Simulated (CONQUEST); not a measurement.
Au:

```
Au
1.0
     2.87792    0.00000    0.00000
     0.00000    2.87792    0.00000
     0.00000    0.00000    4.07000
Au
2
Direct
  0.00000 0.00000 0.00000
  0.50000 0.50000 0.50000
```

| Quantity | Value |
| --- | --- |
| Program | CONQUEST 1.3 |
| Task | single point |
| Functional | PBE |
| Potentials or basis | PseudoDojo NC PBE, DZP, grid cutoff 120 Ha |
| k mesh | 9 × 9 × 7 |
| Occupations | fermi-dirac, width 0.05 eV |
| Spin | no spin polarisation |

On this cell: pressure 11.5 GPa; largest force zero by symmetry; band gap on the k mesh none (metal or under the smearing width).

The same run follows on a disturbed copy (atoms of the box moved at random, drawn with an rms of 0.05 Å):

```
Au
1.0
     2.87792    0.00000    0.00000
     0.00000    2.87792    0.00000
     0.00000    0.00000    4.07000
Au
2
Direct
  0.00014 0.01723 0.01210
  0.51273 0.47786 0.48798
```

**Question.** What does the disturbed cell give?

**Answer.** The energy (extrapolated to zero smearing) moves by +40.5 meV/atom; pressure 13.4 GPa; largest force 1.199 eV/Å; band gap on the k mesh none (metal or under the smearing width).

Forces on the atoms (eV/Å):
```
Au   0.148 -0.442 -1.101
Au  -0.146  0.451  1.101
```

Caveats: the box holds several primitive cells, so bands are folded and the points are those of the box's own zone; the basis of atomic orbitals isn't converged, which shifts pressures, moduli and gaps; the run breaks the cell's symmetry a little (some runs).

Of two timed runs behind this (PBE single point), the shorter took 1.7 min of wall time and the longer 2.2 min, on one thread of Intel Xeon Platinum 8259CL (Skylake/Cascade Lake). Launch command: `Conquest`. The hosts were shared with other jobs, which can slow a run.
